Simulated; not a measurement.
**Relaxing K₂Ga₃**

Computed with an electronic-structure code, DFT PBE, scalar-relativistic, plane waves, PAW. Cutoff 420 eV, Γ-centred k mesh, Gaussian smearing, no spin polarisation in the final step.

A relaxed cell is given with its space group left out.

```xyz
10
Lattice="-3.0973 3.0973 7.4603 3.0973 -3.0973 7.4603 3.0973 3.0973 -7.4603" Properties=species:S:1:pos:R:3 pbc="T T T"
K     0.0000    0.0000    5.8211
K     0.0000    3.0973    3.7301
K     0.0000    0.0000    9.0995
K     3.0973    0.0000    3.7301
Ga    0.0000    1.8251    0.0000
Ga    0.0000    0.0000    2.0849
Ga    1.8251    0.0000    0.0000
Ga    0.0000    4.3695    0.0000
Ga    0.0000    0.0000   12.8356
Ga    4.3695    0.0000    0.0000
```

Formation energies are uncorrected and refer to the elements' standard structures at the same level.

Q: What space group does it have?

A: I4/mmm (No. 139). Conventional cell: a = 6.195 Å, c = 14.921 Å. K on Wyckoff site e (2 atoms of the primitive cell) is coordinated by 1 K at 3.28 Å, 9 Ga at 3.73–3.74 Å and 4 K at 3.74 Å; around K on Wyckoff site d (2 atoms of the primitive cell) lie 4 Ga at 3.51 Å, 4 K at 3.74 Å, 4 Ga at 3.94 Å and 4 K at 4.38 Å; Ga on Wyckoff site i (4 atoms of the primitive cell) is coordinated by 3 Ga at 2.54–2.58 Å and 2 Ga at 2.77 Å; around Ga on Wyckoff site e (2 atoms of the primitive cell) lie 4 Ga at 2.77 Å.

Q: How far does it lie from the elements in energy?

A: -0.161 eV/atom.

Q: Is it a metal?

A: No, the gap on the 8×8×8 mesh is 0.30 eV.

The final run used a 8×8×8 mesh on its 10-atom cell and 0.02 eV smearing.

Cost: 2 runs of about 9 core-minutes in all, on Arm Neoverse V1 (shared hosts).